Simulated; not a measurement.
**TeO2, relaxed**

Aim: in TeO2, a database structure at a slightly changed volume, relax the atoms in a fixed cell, then read levels, charges and fields where it ends.

Method: DFT, r2SCAN, no spin polarisation, plane waves, PAW.

### Step 1. Geometry

The structure is tetragonal, space group P4_12_12 (No. 92). The conventional cell has a = 4.848 Å, b = 4.848 Å, c = 7.672 Å, α = 90.00°, β = 90.00°, γ = 90.00°. Te (site symmetry 2) has 4 O at 1.92 to 2.10 Å as nearest neighbours. O (site symmetry 1) has 2 Te at 1.92 to 2.10 Å as nearest neighbours.

Its coordinates follow in the input file.

It starts from an earlier solution of the starting cell (checkpoint.read).

### Step 2. The walk to rest

Contents of input.yaml:

```yaml
crystal:
  lattice:
    - [4.84755534, 0.0, 0.0]
    - [0.0, 4.84755534, 0.0]
    - [0.0, 0.0, 7.67165271]
  atoms:
    - { symbol: Te, position: [0.0279, 0.0279, 0.0] }
    - { symbol: Te, position: [0.4721, 0.5279, 0.25] }
    - { symbol: Te, position: [0.9721, 0.9721, 0.5] }
    - { symbol: Te, position: [0.5279, 0.4721, 0.75] }
    - { symbol: O, position: [0.145, 0.262, 0.187] }
    - { symbol: O, position: [0.238, 0.645, 0.437] }
    - { symbol: O, position: [0.855, 0.738, 0.687] }
    - { symbol: O, position: [0.762, 0.355, 0.937] }
    - { symbol: O, position: [0.645, 0.238, 0.563] }
    - { symbol: O, position: [0.738, 0.855, 0.313] }
    - { symbol: O, position: [0.355, 0.762, 0.063] }
    - { symbol: O, position: [0.262, 0.145, 0.813] }
  symmetry: { tolerance: 0.0003 }
kpoints:
  mp_grid: { grid: [6, 6, 4], shift: [0, 0, 0] }
magnetization:
  spin_polarized: false
scf:
  occupations: { method: gaussian, width: 0.2486 }
  lower_state_search: "off"
hamiltonian:
  pseudopotentials: { kind: paw }
  xc: r2scan
basis:
  ecutwfc: 500
  fft_grid_basis: typed
relax:
  max_steps: 80
  f_tol: 0.03
output:
  forces: true
  stress: true
  eigenvalues: true
  bader: true
  populations: true
  elf: true
  write_potential: true
  volumetric_format: npy
  dos:
    e_range: [-12, 8]
    de: 0.05
    projected: { site_lists: { O: [O], Te: [Te] } }
  write_density: true
checkpoint:
  read: saved_state
```

Started as:

```
dft run input.yaml --threads 2 --pin off --max-ram 2560MiB --backend cpu --events-out ev --progress --plain --runs-dir out
```

Log (excerpt; [...] marks lines left out):

```text
Warning: output.stress: scf.convergence.dr2_threshold = 1e-7 eV (the SCF's general default) is looser than the 1.2e-9 eV advised for a printed stress (1e-10 eV for each atom of the cell: 12). What an SCF threshold leaves in a stress goes as its square root, and in the free energy as the [...]
Warning: RAYON_NUM_THREADS=2 ignored (pool sized by the plan → 2); use --threads N
[...]
Pseudopotentials: kind: paw
Pseudopotential: Te, paw, valence charge 16, recommended cutoff 500 eV (meta_gga), Te.paw
Pseudopotential: O, paw, valence charge 6, recommended cutoff 500 eV (meta_gga), O.paw
Functional definition: r2SCAN
[...]
Crystal: 12 atoms, lattice volume = 180.275 Å³
Basis set: ecut = 500 eV, 4603 PW (Γ), exchange–correlation on 144×144×240 points (64 copies of the dense FFT grid, shifted against one another)
Bands: 68, of which v1, the nominal top of the filled ones, is band 56 counted from 1 (55 counted from 0)
Symmetry: 8 space group operations
Space group: P41212 (ITA 92), of the structure as read, at distance tolerance 1.7e-3 Å
k-points: 30 of 144 (time reversal used)
[...]
SCF iter   1: F=-32519.744687 eV  HF=-32519.739161 eV  |F-HF|=5.53e-3  |Δ(HF+E_count)|=         —  Δρ=1.05e-3  dr2=8.14e-4  dr2_τ=7.96e-4  ethr=7.55e-7  ⟨swp⟩=2.1  Hψ=13712  notcnv=0
[...]
relax step   1: F+E_penalty+E_count = -32519.74514179 eV  Δ(F+E_penalty+E_count) = +0.000e0 eV  max|allowed force component| = 4.549e-1 eV/Å  Δτ_max = 0.0000 Å  (6 SCF iters, accepted)
[...]
relax step   2: F+E_penalty+E_count = -32519.81399056 eV  Δ(F+E_penalty+E_count) = -6.885e-2 eV  max|allowed force component| = 2.271e-1 eV/Å  Δτ_max = 0.0228 Å  (5 SCF iters, dr2 threshold 1.29e-5 eV, accepted)
[...]
relax step   3: F+E_penalty+E_count = -32519.83236226 eV  Δ(F+E_penalty+E_count) = -1.837e-2 eV  max|allowed force component| = 2.257e-2 eV/Å  Δτ_max = 0.0203 Å  (6 SCF iters, dr2 threshold 3.22e-6 eV, accepted)
[...]
SCF iter   2: F=-32519.832362 eV  HF=-32519.832362 eV  |F-HF|=2.24e-8  |Δ(HF+E_count)|=   7.82e-8  Δρ=1.31e-5  dr2=1.60e-7  dr2_τ=9.48e-9  ethr=4.79e-10  ⟨swp⟩=2.0  Hψ=2755  notcnv=0
```

### Step 3. The output, continued

Output, continued:

```text
SCF iter   3: F=-32519.832362 eV  HF=-32519.832362 eV  |F-HF|=2.68e-9  |Δ(HF+E_count)|=   4.41e-8  Δρ=1.96e-6  dr2=6.41e-9  dr2_τ=3.96e-10  ethr=8.93e-11  ⟨swp⟩=8.7  Hψ=12605  notcnv=0
SCF 4 converged in 3 iterations: F = -32519.832362 eV  dr2 = 6.41e-9
relax step   4: F+E_penalty+E_count = -32519.83236236 eV  Δ(F+E_penalty+E_count) = -1.011e-7 eV  max|allowed force component| = 2.265e-2 eV/Å  Δτ_max = 0.0000 Å  (3 SCF iters, accepted)
iter 1 solved again at ethr=5.73e-12 eV; its pass at ethr=3.10e-3 eV (dr2=6.42e-9 eV) is discarded
SCF iter   1: F=-32519.832362 eV  HF=-32519.832362 eV  |F-HF|=2.71e-9  |Δ(HF+E_count)|=         —  Δρ=1.96e-6  dr2=6.41e-9  dr2_τ=3.96e-10  ethr=5.73e-12  ⟨swp⟩=1.0  Hψ=5880  notcnv=0
SCF iter   2: F=-32519.832362 eV  HF=-32519.832362 eV  |F-HF|=1.58e-9  |Δ(HF+E_count)|=   1.91e-9  Δρ=1.12e-6  dr2=2.55e-9  dr2_τ=8.49e-11  ethr=5.72e-12  ⟨swp⟩=7.0  Hψ=10736  notcnv=0
SCF 5 converged in 2 iterations: F = -32519.832362 eV  dr2 = 2.55e-9
SCF converged after 2 iterations
Free energy (F): -32519.832362 eV
Harris-Foulkes:  -32519.832362 eV  (|F-HF|=1.58e-9)
Internal energy: -32519.832362 eV  (E = F + TS)
E sigma→0 (E₀):  -32519.832362 eV
Fermi energy:    9.231980 eV
--- Per-component energies (eV) ---
  E_band       = -1216.286235
  E_kinetic    = 2135.133103
  E_local      = -7856.305043  (includes V_loc(G=0)·N_el)
  E_nonlocal   = -862.221024
  E_hartree    = 4219.380192
  E_xc         = -1044.943913
  E_vxc        = -1289.987161  (∫ρ·V_xc dr)
  E_paw        = -20028.916030  (= ΣΔE_a)
  E_vpaw       = -1864.151553  (= ΣTr[D̂ρ^β])
  E_aug_tail   = 0.008067  (compensation charges beyond the density's cutoff)
  E_vtau       = 82.478183  (kinetic-family band-sum trace: ∫τ·v_τ [+ j·A + Jᵃ·Aᵃ] dr)
  E_ewald      = -9082.851608
  E_core_change = 0.883895  (= ΣΔE_core)
  E_smearing   = -0.000000  (= −TS)
  E_closure    = 0.000000  (closes the sum)
  Σ components = -32519.832362   (vs F -32519.832362, Δ=0.00e0)
--- Forces (eV/Å), atoms counted from 1 ---
  atom   1  Te     0.01651427     0.01651427     0.00000000
  atom   2  Te    -0.01651427     0.01651427    -0.00000000
  atom   3  Te    -0.01651427    -0.01651427     0.00000000
  atom   4  Te     0.01651427    -0.01651427    -0.00000000
  atom   5  O      0.02264597     0.02147737     0.01605578
  atom   6  O     -0.02147737     0.02264597     0.01605578
  atom   7  O     -0.02264597    -0.02147737     0.01605578
  atom   8  O      0.02147737    -0.02264597     0.01605578
  atom   9  O      0.02264597    -0.02147737    -0.01605578
  atom  10  O     -0.02147737    -0.02264597    -0.01605578
  atom  11  O     -0.02264597     0.02147737    -0.01605578
  atom  12  O      0.02147737     0.02264597    -0.01605578
  max |Σ_I F_I| component: 1.04e-17 eV/Å
--- Stress (GPa, compression-positive) ---
       -0.174410       0.000000       0.000000
        0.000000      -0.174410       0.000000
        0.000000       0.000000       0.308971
  P = ⅓ Tr σ = -0.0133 GPa (-0.133 kbar)
--- Band table (eV; the first three rows and the last of 30) ---
  k-point 0: bands = ["-30.8732", "-30.8568", "-30.8568", "-30.8481", "-30.8086", "-30.8076", "-30.8063", "-30.8063", "-30.7482", "-30.7482", "-30.7435", "-30.7435", "-30.6939", "-30.6909", "-30.6909", "-30.6887", "-30.6247", "-30.6178", "-30.6178", "-30.6157", "-13.3432", "-12.2972", "-12.2972", "-11.0284", "-10.9346", "-10.9346", "-10.9138", "-10.8721", "-4.5699", "-2.9683", "-2.9683", "0.6369", "0.9551", "1.6719", "2.1739", "2.1739", "2.7615", "2.9146", "3.2468", "3.2468", "4.3659", "4.3659", "4.3666", "4.3863", "4.9301", "5.1170", "5.1170", "5.3706", "5.8606", "6.0256", "6.0856", "6.0856", "6.4887", "6.4887", "6.5961", "7.2442", "11.1198", "12.3339", "12.3938", "12.3938", "13.2560", "13.2560", "13.8516", "14.5127", "14.7757", "14.7757", "15.3391", "15.9466"]
  k-point 1: bands = ["-30.8717", "-30.8622", "-30.8526", "-30.8485", "-30.8083", "-30.8074", "-30.8068", "-30.8064", "-30.7475", "-30.7475", "-30.7442", "-30.7441", "-30.6937", "-30.6919", "-30.6899", "-30.6888", "-30.6240", "-30.6198", "-30.6164", "-30.6157", "-13.2672", "-12.7100", "-11.8643", "-11.1324", "-11.0295", "-10.9980", "-10.8437", "-10.7702", "-4.4932", "-3.7266", "-1.9913", "0.2438", "0.7517", "1.5786", "2.0525", "2.6234", "2.9594", "3.0450", "3.0693", "3.6060", "4.0038", "4.1678", "4.4953", "4.5149", "4.7456", "4.7776", "5.3141", "5.3779", "5.5265", "5.7587", "6.3073", "6.3217", "6.5358", "6.7146", "6.7296", "7.2254", "11.3021", "12.1501", "12.5091", "12.6332", "12.8314", "13.3703", "13.5974", "14.4073", "14.4598", "14.8306", "15.3928", "16.1496"]
  k-point 2: bands = ["-30.8676", "-30.8676", "-30.8499", "-30.8499", "-30.8076", "-30.8076", "-30.8069", "-30.8069", "-30.7459", "-30.7459", "-30.7458", "-30.7458", "-30.6929", "-30.6929", "-30.6892", "-30.6892", "-30.6221", "-30.6221", "-30.6159", "-30.6159", "-13.0477", "-13.0477", "-11.4639", "-11.4639", "-11.0253", "-11.0253", "-10.7680", "-10.7680", "-4.2302", "-4.2302", "-0.8744", "-0.8744", "1.0801", "1.0801", "2.4163", "2.4163", "3.2753", "3.2753", "3.4582", "3.4582", "3.8710", "3.8710", "4.3692", "4.3692", "4.8526", "4.8526", "5.1174", "5.1174", "5.6370", "5.6370", "6.4128", "6.4128", "6.6832", "6.6832", "7.0801", "7.0801", "11.8066", "11.8066", "12.5950", "12.5950", "12.8482", "12.8482", "14.0937", "14.0937", "14.3789", "14.3789", "15.9822", "15.9822"]
  k-point 29: bands = ["-30.8588", "-30.8588", "-30.8588", "-30.8588", "-30.8073", "-30.8073", "-30.8073", "-30.8073", "-30.7458", "-30.7458", "-30.7458", "-30.7458", "-30.6908", "-30.6908", "-30.6908", "-30.6908", "-30.6191", "-30.6191", "-30.6191", "-30.6191", "-12.2668", "-12.2668", "-12.2668", "-12.2668", "-10.9720", "-10.9720", "-10.9720", "-10.9720", "-2.8475", "-2.8475", "-2.8475", "-2.8475", "1.7481", "1.7481", "1.7481", "1.7481", "2.8077", "2.8077", "2.8077", "2.8077", "4.8808", "4.8808", "4.8808", "4.8808", "5.7055", "5.7055", "5.7055", "5.7055", "6.0283", "6.0283", "6.0283", "6.0283", "6.7220", "6.7220", "6.7220", "6.7220", "12.0649", "12.0649", "12.0649", "12.0649", "13.4324", "13.4324", "13.4324", "13.4324", "15.2163", "15.2163", "15.2163", "15.2163"]
--- Relaxed structure (4 steps of the walk, 4 accepted, 0 SCFs on fresh bases) ---
  F+E_penalty+E_count = -32519.83236236 eV   max|allowed force component| = 2.265e-2 eV/Å
  atoms:
    - { symbol: Te, position: [0.028764286965411005, 0.028764286965411005, 2.3554293828418763e-21] }
    - { symbol: Te, position: [0.47123571303458894, 0.528764286965411, 0.24999999999999997] }
    - { symbol: Te, position: [0.9712357130345889, 0.9712357130345891, 0.49999999999999994] }
    - { symbol: Te, position: [0.528764286965411, 0.47123571303458894, 0.7499999999999999] }
    - { symbol: O, position: [0.13913954966812198, 0.2602951256965834, 0.18458639127043622] }
    - { symbol: O, position: [0.23970487430341655, 0.639139549668122, 0.4345863912704362] }
    - { symbol: O, position: [0.8608604503318779, 0.7397048743034165, 0.6845863912704363] }
    - { symbol: O, position: [0.7602951256965834, 0.36086045033187797, 0.9345863912704362] }
    - { symbol: O, position: [0.639139549668122, 0.23970487430341655, 0.5654136087295637] }
    - { symbol: O, position: [0.7397048743034165, 0.8608604503318779, 0.3154136087295637] }
    - { symbol: O, position: [0.36086045033187797, 0.7602951256965834, 0.06541360872956378] }
    - { symbol: O, position: [0.2602951256965834, 0.13913954966812198, 0.8154136087295636] }
--- Löwdin populations: 12 sites ---
  site symbol       q [e]
     0     Te     13.9947
     1     Te     13.9947
     2     Te     13.9947
     3     Te     13.9947
     4      O      6.8979
     5      O      6.8979
     6      O      6.8979
     7      O      6.8979
     8      O      6.8979
     9      O      6.8979
    10      O      6.8979
    11      O      6.8979
  spilling = 0.007483 (of n_electrons = 112.000000)
--- Bader charges: 12 sites ---
  site symbol  charge [e]  shift [e]
     0     Te      2.4709     0.0114
     1     Te      2.4709     0.0114
     2     Te      2.4709     0.0114
     3     Te      2.4709     0.0114
     4      O     -1.2354     0.0057
     5      O     -1.2354     0.0057
     6      O     -1.2354     0.0057
     7      O     -1.2354     0.0057
     8      O     -1.2354     0.0057
     9      O     -1.2354     0.0057
    10      O     -1.2354     0.0057
    11      O     -1.2354     0.0057
  estimated error of the sums over rays = 2.8e-4 e
```

Wall time 3.9 min (2 threads of Arm Neoverse V1, shared host); peak memory 1 GiB.

Relaxation path:

| step | energy from step 1 (eV/cell) | largest force component (eV/Å) |
| --- | --- | --- |
| 1 | 0.0000 | 0.4549 |
| 2 | -0.0688 | 0.2271 |
| 3 | -0.0872 | 0.0226 |
| 4 | -0.0872 | 0.0226 |

Step 1 is the start. Step 4 solves the same geometry again.

The largest move, 0.03 Å, is shared by several atoms, O9 among them.

### Step 4. Density of states

States per cell by energy window, from dos.tsv and pdos.tsv (tetrahedra; eV from the Fermi level):

| from | to | total | O p | Te s | Te p |
| --- | --- | --- | --- | --- | --- |
| -6.0 | -5.5 | 3.16 | 2.25 | 0.08 | 0.64 |
| -5.5 | -5.0 | 2.02 | 1.49 | 0.06 | 0.36 |
| -5.0 | -4.5 | 3.36 | 2.50 | 0.17 | 0.53 |
| -4.5 | -4.0 | 5.40 | 4.91 | 0.06 | 0.26 |
| -4.0 | -3.5 | 5.85 | 5.36 | 0.09 | 0.23 |
| -3.5 | -3.0 | 6.70 | 6.17 | 0.14 | 0.23 |
| -3.0 | -2.5 | 4.11 | 3.59 | 0.19 | 0.22 |
| -2.5 | -2.0 | 3.55 | 2.59 | 0.42 | 0.44 |
| -2.0 | -1.5 | 1.67 | 1.12 | 0.26 | 0.24 |
| -1.5 | -1.0 | 0.00 | 0.00 | 0.00 | 0.00 |
| -1.0 | -0.5 | 0.00 | 0.00 | 0.00 | 0.00 |
| -0.5 | 0.0 | 0.00 | 0.00 | 0.00 | 0.00 |
| 0.0 | 0.5 | 0.00 | 0.00 | 0.00 | 0.00 |
| 0.5 | 1.0 | 0.00 | 0.00 | 0.00 | 0.00 |
| 1.0 | 1.5 | 0.00 | 0.00 | 0.00 | 0.00 |
| 1.5 | 2.0 | 0.67 | 0.06 | 0.01 | 0.47 |
| 2.0 | 2.5 | 2.23 | 0.28 | 0.02 | 1.52 |
| 2.5 | 3.0 | 1.83 | 0.32 | 0.03 | 1.19 |
| 3.0 | 3.5 | 3.28 | 0.65 | 0.05 | 2.08 |
| 3.5 | 4.0 | 1.44 | 0.35 | 0.03 | 0.85 |

On the mesh the valence top lies at -1.75 eV and the conduction bottom at 1.76 eV on this scale.

### Step 5. Atomic charges

Gathered by element (positive charge: electrons given up): Löwdin charges also hold the electrons that the projection spills.

| element | atoms | Bader charge (e) | Bader volume (Å³) | Löwdin charge (e) |
| --- | --- | --- | --- | --- |
| Te | 4 | +2.47 | 16.5 | +2.01 |
| O | 8 | -1.24 | 14.3 | -0.90 |

Löwdin charges rest on a small set of atomic orbitals that misses 0.7 % of the electrons, so they need not add up to the cell's charge and can differ from Bader's even in sign.

### Step 6. Maps of the fields

Maps in the plane spanned by b and c at height 0.240 along a (axes of the input's cell), one cell: b runs left to right (15 points from zero), c bottom to top (23 points), 90° apart. Near the nuclei they are pseudo-fields.

Valence density. Ten steps from '0' (0.03 e/Å³) to '9' (7.27 e/Å³), finer at the low end (step k begins (100^(k/10) - 1)/99 of the way up):
```
344321000123333
456532000001112
578753100000013
699963211100013
589863221100002
467642222100002
233321111100000
111100011000000
111000001110001
211000012332111
221000024665322
221000147997432
211000248998532
110000247897421
000011235665310
001232233443100
013454433321100
124676533222110
135787532233321
234665422345542
333443212356654
333321101356654
333210001245544
```

ELF. Ten even steps from '0' (0.01) to '9' (0.86):
```
234420000255321
478863000001001
887885101000004
973796124410016
997895137630016
899983157620004
367631146410000
001100021000000
210000000000001
763000014553114
787200169998414
787200389989723
575100489539832
221000279779831
000000037888510
003542113564200
048986312221000
059999621121100
048999731245530
037999611478862
124776301699984
222332001799973
222100001688752
```

Atoms within 0.2 Å of the plane, in fractions of b and c: O at (0.64, 0.43), O at (0.14, 0.82).

Scans along the contacts give these minima of the density:

| contact | length (Å) | minimum at (fraction) | density (e/Å³) | ELF |
| --- | --- | --- | --- | --- |
| Te1–O5 | 1.885 | deep in a PAW sphere | – | – |

```
fraction  Te1–O5
     0.2    10.2
     0.3    4.73
     0.4    1.61
     0.5    1.02
     0.6    1.38
     0.7    2.46
     0.8    4.43
```

(Smooth valence density in e/Å³ at fractions of each contact.)

### Step 7. Summary of results

| quantity | value |
| --- | --- |
| moves | 2 |
| energy gained | 7.3 meV/atom |
| largest move | 0.03 Å (O) |
| space group (0.01 Å), before / after | P4_12_12 / P4_12_12 |
| pressure left in the fixed cell | 0.0 GPa |
| gap (mesh) | 3.51 eV, indirect |
| least direct gap | 3.55 eV |
| Bader charges | Te +2.47, O -1.24 e |

In words: In the fixed cell the largest move of an atom is 0.03 Å; the energy fell by 7.3 meV per atom. The run held to 8 symmetry operations, so a lower structure without them is not ruled out. There is a gap of 3.51 eV, with the least direct gap at 3.55 eV; within 0.7 eV of the edges the states project mainly on O p (71 %), Te p (13 %) and Te s (13 %) below and Te p (69 %) and O s (13 %) above. Spin-orbit coupling is left out, and with elements this heavy it can move the gap by tenths of an eV. By Bader's partition Te gives up most (+2.47 e) and O takes most (-1.24 e).

Caveats: the SCF threshold is loose for a stress.

These are semilocal Kohn-Sham gaps, which aren't the measured quantity. Such gaps usually fall short of the measured ones; spin-orbit coupling, left out here, narrows gaps with Te, so the two errors partly cancel.
